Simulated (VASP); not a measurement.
TlCrTe2:

```
CELL_PARAMETERS angstrom
4.10983 0.00000 0.00000
-2.05492 3.55922 0.00000
0.00000 0.00000 7.94888
ATOMIC_POSITIONS crystal
Cr 0.00000 0.00000 0.50000
Te 0.66667 0.33333 0.68330
Te 0.33333 0.66667 0.31670
Tl 0.00000 0.00000 0.00000
```

The cell comes from a database or a generator and needn't be the stable form of this composition.

Base run:

| Quantity | Value |
| --- | --- |
| Program | VASP 6.6.1 |
| Functional | PBEsol |
| Potentials or basis | VASP PAW PBE potentials, release 64 (Cr_pv, Te, Tl_d) |
| Cutoff | 520 eV |
| k mesh | 5 × 5 × 3 |
| Occupations | gaussian, width 0.05 eV |
| Spin | collinear spin, typed start |
| Starting moments | [3.0, 0.0, 0.0, 0.0] μB |
| Hubbard terms | Cr d U = 8.0 eV, J = 0.5 eV |

Its results: band gap on the k mesh none (metal or under the smearing width); pressure 0.7 GPa; largest force 0.574 eV/Å.

**Question.** The run is repeated on the same cell with these changes: spin from collinear spin, typed start to no spin polarisation; further incar settings from ALGO = Fast; EDIFF = 1e-06; NBANDS = 30 to ALGO = Normal; EDIFF = 1e-06; NBANDS = 26. What comes out?

**Answer.** Band gap on the k mesh none (metal or under the smearing width); pressure -3.7 GPa; largest force 0.171 eV/Å.

Caveats: the PAW data sets were made with another functional, which shifts forces and pressure a little; the U is typed as a test and isn't derived for this compound; a cell with one magnetic atom can't hold antiferromagnetic order, which such compounds often take (some runs); U without spin polarisation on a metal has little footing (some runs).

Of two timed runs behind this (PBEsol+U single point; inputs of 4 atoms), the shorter needed 28 s of wall time and the longer 49 s, on one MPI rank of Intel Xeon 6975P-C (Granite Rapids). Launch command: `mpirun -np 1 vasp_std > vasp.out`. The hosts were shared with other jobs.
